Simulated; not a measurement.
# AuTe2

Level of theory: DFT, PBE with spin–orbit coupling, two-component spinors; plane waves to 420 eV with PAW datasets, Γ-centred 10×10×8 mesh, 0.05 eV Gaussian smearing; PAW files: the program's generated set soft_2.

```
Te Au
1.0
     3.65435   -2.11483    0.00545
     3.65435    2.11483    0.00545
     0.00412    0.00000    5.18873
Te Au
2 1
Cartesian
  4.8947 0.0000 3.7031
  2.4181 0.0000 1.4965
  0.0000 0.0000 0.0000
```

The chain of runs began from a cell as deposited in COD, expanded in volume. The relaxation kept the space group but changed the cell's proportions, one axis by 4 % at equal volume, so the results may not describe the measured structure. At a tolerance of 0.15 Å the relaxed cell reads as P-3m1. The database's entry of this formula in the relaxed cell's space group, C2/m, has axes of 4.415 × 5.070 × 7.195 Å and 26.84 Å³/atom (1988), the relaxed one 4.230 × 5.189 × 7.309 Å and 26.73.

The run above is the reference. The same cell was run again with other input settings; several of them aren't fit for production, so the rows show the settings' effect and aren't properties of the material.

```tsv
keys changed	outcome	ΔE (meV/atom)	P (GPa)	gap on the mesh (eV)	cell moment (μB)	largest force component (eV/Å)	SCF iterations	rough core-seconds	new warnings
none (reference)	converged	0.0	-0.1	metal	0.00 (no moment typed)	0.003	–	–	–
hamiltonian.xc: "pbe" → "lda"; basis.ecutwfc: 420 → "33.1 Ry"	converged	–	-5.5	metal	0.00 (no moment typed)	0.233	10	400	–
kpoints.mp_grid.shift: [0.5, 0.5, 0.5]	converged	0.1	-0.1	metal	0.00 (no moment typed)	0.006	10	210	–
accuracy: "low"	converged	0.0	-0.1	metal	0.00 (no moment typed)	0.003	10	200	–
```

ΔE is the energy with the smearing extrapolated to zero. It is left out where the change alters the Hamiltonian or the spin treatment. The varied runs start from atomic densities (corrected by the program's trained start where that serves), with the default search for lower states unless a row changes it.

Question: What happens with these changes: hamiltonian.hubbard: {"sites": [{"species": "Au", "l": "d", "u_eff": 1.0}], "double_counting": "fll"}?

Answer: outcome converged, P (GPa) 0.1, gap on the mesh (eV) metal, cell moment (μB) 0.00 (no moment typed), largest force component (eV/Å) 0.064, SCF iterations 10, rough core-seconds 400, new warnings filled band counts differ across k points.

Question: What happens with these changes: hamiltonian.hubbard: {"sites": [{"species": "Au", "l": "d", "u_eff": 8.0}], "double_counting": "amf"}?

Answer: outcome converged, P (GPa) -0.2, gap on the mesh (eV) metal, cell moment (μB) 0.00 (no moment typed), largest force component (eV/Å) 0.040, SCF iterations 11, rough core-seconds 400, new warnings filled band counts differ across k points.

1 further run (cut off, refused for memory, with changed atoms or starts, or in doubt) is left out.

Hardware used for the timed runs behind this: 4 threads of Arm Neoverse V1. The hosts were shared with other jobs. The program was a development build.
